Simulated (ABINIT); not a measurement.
# AlAs (F-43m) in ABINIT: a series of runs, part 2 of 2

ABINIT 10.8.3 (patched build). The steps go on from the part before.

### 5 Single point, PBEsol (cell relaxed)

run.abi reads:

```
# Pseudopotentials
pp_dirpath "./"
pseudos "As.GGA_PBE-JTH.xml, Al.GGA_PBE-JTH.xml"

# Structure
acell 3*1.0 Angstrom
rprim
     0.0000000000     2.8395566900     2.8395566900
     2.8395566900     0.0000000000     2.8395566900
     2.8395566900     2.8395566900     0.0000000000
ntypat 2
znucl 33 13
natom 2
typat 1 2
xred
     0.7500000000     0.7500000000     0.7500000000
     0.0000000000     0.0000000000     0.0000000000
chkprim 0
chksymtnons 0
tolsym 1.0e-6

# Plane-wave basis
ecut 408.170794 eV
pawecutdg 30.0

# k points
kptopt 1
ngkpt 6 6 6
nshiftk 1
shiftk 0.0 0.0 0.0

# Exchange and correlation
ixc -116133

# Bands and occupations
nband 13
occopt 3
tsmear 0.05 eV

# SCF cycle
nstep 100
tolvrs 1.0e-9

# Output
iomode 3
prtwf 0
prteig 0
prtebands 0
prtvol 2
prtden 1
prtvha 1
prtvclmb 1
prtpot 1
```

Command:

```console
abinit run.abi > log 2>&1
```

The run converged. Its results:

```
Free energy                                           : -3155.9590 eV
Pressure                                              : -0.1 GPa
Band gap on the k mesh                                : 1.33 eV, indirect (least direct gap 1.87 eV)
Valence electrons inside the program's atomic spheres : As 12.74; Al 0.74
```

Levels at points of the mesh, in eV from the valence-band top:
| k point | band 6 | band 7 | band 8 | band 9 | band 10 | band 11 | band 12 | band 13 |
| --- | --- | --- | --- | --- | --- | --- | --- | --- |
| (0.00, 0.00, 0.00) | -11.85 | 0.00 | 0.00 | 0.00 | 1.87 | 4.24 | 4.24 | 4.24 |
| (0.50, 0.00, 0.00) | -10.45 | -5.56 | -0.82 | -0.82 | 2.03 | 4.63 | 4.63 | 7.56 |
| (0.50, 0.50, 0.00) | -9.91 | -5.41 | -2.17 | -2.17 | 1.33 | 2.22 | 10.20 | 10.20 |

Caveat: the PAW data sets were made with another functional, which shifts forces and pressure a little.

### 6 Relaxation of cell and atoms, LDA

run.abi reads:

```
# Pseudopotentials
pp_dirpath "./"
pseudos "As.upf, Al.upf"

# Structure
acell 3*1.0 Angstrom
rprim
     0.0000000000     2.8304000000     2.8304000000
     2.8304000000     0.0000000000     2.8304000000
     2.8304000000     2.8304000000     0.0000000000
ntypat 2
znucl 33 13
natom 2
typat 1 2
chkprim 0
chksymtnons 0
tolsym 1.0e-6
xred
            3/4            3/4            3/4
            0.0            0.0            0.0

# Plane-wave basis
ecut 40.0
ecutsm 0.5

# k points
kptopt 1
ngkpt 6 6 6
nshiftk 1
shiftk 0.0 0.0 0.0

# Exchange and correlation
ixc 7

# Bands and occupations
nband 13
occopt 3
tsmear 0.05 eV

# SCF cycle
nstep 80
tolvrs 1.0e-12

# Output
iomode 3
prteig 0
prtebands 0
prtwf 0
prtden 0

# Relaxation
ionmov 2
optcell 2
ntime 50
tolmxf 2.0e-5
dilatmx 1.08
```

Potentials or basis: PseudoDojo NC SR LDA v0.4.1 standard.

Command:

```console
mpirun --bind-to none -np 4 abinit run.abi > log 2>&1
```

run.abo:

```text
.Version 10.8.3 of ABINIT
 Symmetries : space group F-4 3 m (#216); Bravais cF (face-center cubic)
================================================================================
 Values of the parameters that define the memory need of the present run
     intxc =       0    ionmov =       2      iscf =       7    lmnmax =       6
     lnmax =       6     mgfft =      48  mpssoang =       3    mqgrid =    3001
     natom =       2  nloc_mem =       1    nspden =       1   nspinor =       1
    nsppol =       1      nsym =      24    n1xccc =    2501    ntypat =       2
    occopt =       3   xclevel =       1
       mpw =        4681          nfft =      110592          nkpt =          16
================================================================================
================================================================================

--------------------------------------------------------------------------------
------------- Echo of variables that govern the present computation ------------
[... 547 lines left out ...]
- sigma(3 3)=  7.18809981E-05  sigma(2 1)=  0.00000000E+00

== END DATASET(S) ==============================================================
================================================================================

 -outvars: echo values of variables after computation  --------
            acell      7.5162452883E+00  7.5162452883E+00  7.5162452883E+00 Bohr
           etotal     -1.0837173450E+02
            fcart     -3.9580677078E-31 -3.9580677078E-31  1.1874203124E-30
                       3.9580677078E-31  3.9580677078E-31 -1.1874203124E-30
            rprim      0.0000000000E+00  7.0710678119E-01  7.0710678119E-01
                       7.0710678119E-01  0.0000000000E+00  7.0710678119E-01
                       7.0710678119E-01  7.0710678119E-01  0.0000000000E+00
           strten      2.4431854690E-09  2.4431854673E-09  2.4431854673E-09
                       0.0000000000E+00  0.0000000000E+00  0.0000000000E+00
           xangst      4.2186970426E+00  4.2186970426E+00  4.2186970426E+00
                      -2.9180514356E-30  8.1941248644E-31  1.2792264628E-30
             xred      7.5000000000E-01  7.5000000000E-01  7.5000000000E-01
                       8.9186726392E-31 -4.3702547870E-31 -6.0051694479E-31
 Calculation completed.
```

Results:

* Free energy: -2948.9451 eV
* Relaxed volume: 22.25 Å³/atom
* Relaxed cell: a = 3.977 Å, b = 3.977 Å, c = 3.977 Å, α = 60.00°, β = 60.00°, γ = 60.00°
* Space group after relaxing (to 0.05 Å): F-43m (No. 216)
* Energy gained by relaxing: 1.9 meV/atom
* Ionic steps: 4
* Pressure after relaxing: 0.0 GPa
* Band gap on the k mesh: 1.32 eV, indirect (least direct gap 1.99 eV)

Step by step:
| step | energy change (eV) | largest force (eV/Å) | pressure (GPa) | volume (Å³) |
| --- | --- | --- | --- | --- |
| 1 | 0.0000 | 0.0000 | -1.38 | 45.35 |
| 2 | -0.0015 | 0.0000 | -1.08 | 45.16 |
| 3 | -0.0037 | 0.0000 | 0.02 | 44.48 |
| 4 | -0.0037 | 0.0000 | 0.00 | 44.49 |

Final structure:
```yaml
crystal:
  lattice:
    - [0.00000, 2.81246, 2.81246]
    - [2.81246, 0.00000, 2.81246]
    - [2.81246, 2.81246, 0.00000]
  atoms:
    - { symbol: As, position: [0.75000, 0.75000, 0.75000] }
    - { symbol: Al, position: [0.00000, 0.00000, 0.00000] }
```

A k mesh can miss the band edges. LDA usually gives volumes a few per cent too small.

### 7 Overview

```csv
task,level,potentials or basis,spin,cell,cutoff (eV),fine-grid cutoff,cell freedom (optcell),optimiser (ionmov),cutoff smearing ecutsm (Ha),force stop (Ha/bohr),gap on the mesh (eV),pressure (GPa),relaxed volume (Å³/atom)
single point,PBE,JTH PAW PBE v2.0,"SOC, no magnetisation",as given,354,707.496 eV,-,-,-,-,1.34,2.6,-
single point,PBE,PseudoDojo NC SR PBE v0.4.1 standard,off,as given,1034,-,-,-,-,-,1.44,-,-
relaxation of cell and atoms,PBEsol,JTH PAW PBE v2.0,off,relaxed,408,816.342 eV,2,2,0.5,2e-05,1.33,0.0,22.90
single point,PBEsol,JTH PAW PBE v2.0,off,cell relaxed,408,816.342 eV,-,-,-,-,1.33,-0.1,-
relaxation of cell and atoms,LDA,PseudoDojo NC SR LDA v0.4.1 standard,off,relaxed,1088,-,2,2,0.5,2e-05,1.32,0.0,22.25
```

Alike in all rows: k mesh 6 × 6 × 6; smearing fermi-dirac 0.05 eV.

Caveats: the PAW data sets were made with another functional, which shifts forces and pressure a little (some runs).

Total energies depend on the potentials used, so only differences within one code and one set of settings carry meaning.
